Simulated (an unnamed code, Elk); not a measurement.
# Core-level binding energy of Hf in HfTe2

```
Hf Te
1.0
     3.99240    0.00000    0.00000
    -1.99620    3.45752    0.00000
     0.00000    0.00000    7.03236
Hf Te
1 2
Cartesian
  0.0000 0.0000 0.0000
  0.0000 2.3050 1.7391
  1.9962 1.1525 5.2933
```

The cell is Materials Project entry mp-32887, used as a structure alone.

Level of theory: DFT with PBE, scalar-relativistic, in Elk 11.2.3 (with local patches); a Γ-centred 7×7×4 k mesh, Fermi–Dirac smearing of 0.082 eV, R·Kmax = 7, lmax = 8, sphere radii Hf 2.68, Te 2.49 bohr, no spin polarisation. all-electron APW+lo with Dirac cores.

Spin–orbit coupling is left out of the bands (the Dirac cores keep it), which matters for the heavy atoms. Elk's basis wasn't converged run by run.

Part or all of an electron is taken from a core state of atom 1 (Hf) and put into the lowest empty bands, so the cell stays neutral. The hole repeats at 4.0 Å and is shared by both spins, which makes its energy higher than that of a spin-polarised hole, most of all for deep s shells.

| hole | ground-state level below the Fermi level (eV) | ΔE per electron (eV) | level below the new Fermi level (eV) | valence charge drawn into the sphere (e) |
| --- | --- | --- | --- | --- |
| 0.50 in 4f7/2 | 12.14 | 14.15 | ? | 0.486 |
| 1.00 in 4f7/2 | 12.14 | ? | 19.87 | 1.013 |

Q: What belongs in the row "1.00 in 4f7/2", column "ΔE per electron (eV)"?

A: 16.10.

Q: Fill in "level below the new Fermi level (eV)" for the row "0.50 in 4f7/2".

A: 16.15.

Q: Which two entries should agree by Slater's transition-state argument, and do they?

A: The level at half a hole and the energy of the whole hole: 16.15 against 16.10 eV, a difference of 0.05 eV. The whole hole costs 4.0 eV more than the depth of the ground-state level.

Q: What does the unnamed code give on PAW files with a hole dataset, in the same cell and mesh (cutoff 420 eV, files made under PBE, valence without spin)?

A: 4f 16.51 eV. For p, d and f shells these are weighted means of the spin–orbit lines, which lie above the line of higher j. The two programs treat the hole's spin and the core's relativity in different ways, so their absolute values needn't agree.

The d density of states in the atom's sphere (states/eV, from each run's Fermi level), which dipole absorption from the hole's shell reaches:

| E (eV) | ground state | whole hole |
| --- | --- | --- |
| -1.0 | 0.143 | 0.200 |
| -0.5 | 0.063 | 0.624 |
| 0.0 | 0.141 | 1.216 |
| 0.5 | 0.727 | 0.980 |
| 1.0 | 1.019 | 2.872 |
| 1.5 | 0.816 | 1.480 |
| 2.0 | 2.136 | 0.154 |
| 2.5 | 1.783 | 1.086 |
| 3.0 | 0.294 | 1.333 |
| 3.5 | 1.243 | 0.873 |
| 4.0 | 1.155 | 0.225 |
| 4.5 | 0.635 | 0.281 |
| 5.0 | 0.374 | 0.120 |
| 5.5 | 0.309 | 0.101 |
| 6.0 | 0.203 | 0.118 |
| 6.5 | 0.186 | 0.149 |
| 7.0 | 0.185 | 0.143 |
| 7.5 | 0.191 | 0.199 |
| 8.0 | 0.235 | 0.205 |
| 8.5 | 0.230 | 0.185 |
| 9.0 | 0.235 | 0.188 |
| 9.5 | 0.231 | 0.156 |

Wall-clock times with 3 atoms in the input: unnamed code, 11 s, on one thread of Intel Xeon Platinum 8488C (Sapphire Rapids). The hosts were shared with other jobs. The unnamed code was a development build.
